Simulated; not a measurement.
Theory: DFT PBE, scalar-relativistic, plane waves, PAW. Settings: cutoff 420 eV, Γ-centred meshes spaced at most about 0.3 Å⁻¹, and about 0.25 Å⁻¹ or finer for metals (2π included), Gaussian smearing. No spin polarisation.

These are static total energies at zero pressure.

Compare these two cells of PdS2, each relaxed at this level.

A.

```
CELL_PARAMETERS angstrom
3.90479 0.00000 0.00000
-1.95240 3.38165 0.00000
0.00000 0.00000 5.82848
ATOMIC_POSITIONS crystal
Pd 0.66667 0.33333 0.50000
S 0.00000 0.00000 0.67874
S 0.00000 0.00000 0.32126
```

B.

```
CELL_PARAMETERS angstrom
5.49199 0.00000 0.00000
0.00000 5.58559 0.00000
0.00000 0.00000 8.80613
ATOMIC_POSITIONS crystal
Pd 0.50000 0.00000 0.50000
Pd 0.00000 0.50000 0.50000
Pd 0.50000 0.50000 0.00000
Pd 0.00000 0.00000 0.00000
S 0.60527 0.11147 0.07138
S 0.10527 0.38853 0.92862
S 0.39473 0.61147 0.42862
S 0.89473 0.88853 0.57138
S 0.10527 0.11147 0.42862
S 0.60527 0.38853 0.57138
S 0.89473 0.61147 0.07138
S 0.39473 0.88853 0.92862
```

**Question.** Which form is favoured at zero pressure, and by what margin per atom?

**Answer.** B is lower, by 0.35 eV/atom. A has space group P-6m2 (No. 187), 25.7 Å³/atom and no gap on its mesh; B has space group Pbca (No. 61), 22.5 Å³/atom and a gap of 0.73 eV. Counting S atoms around Pd (those within 1.25 times the shortest such distance or 1.15 times the sum of covalent radii), A has Pd 6 and B has Pd 4. A and B both hold S–S pairs. In A, Pd has 6 S at 2.48 Å; S has 1 S at 2.08 Å and 3 Pd at 2.48 Å. In B, around Pd lie 4 S at 2.33–2.34 Å; S has 1 S at 2.11 Å and 2 Pd at 2.33–2.34 Å. Origin: A, invented; B, reached from a Materials Project cell.

No dispersion correction is applied, so the spacing and binding between layers, chains or molecules are poorly described (P-6m2, Pbca), and this can change margins and order among such cells. Kohn–Sham gaps at this level usually fall short of measured ones. Cells relaxed within their symmetry can be saddle points.
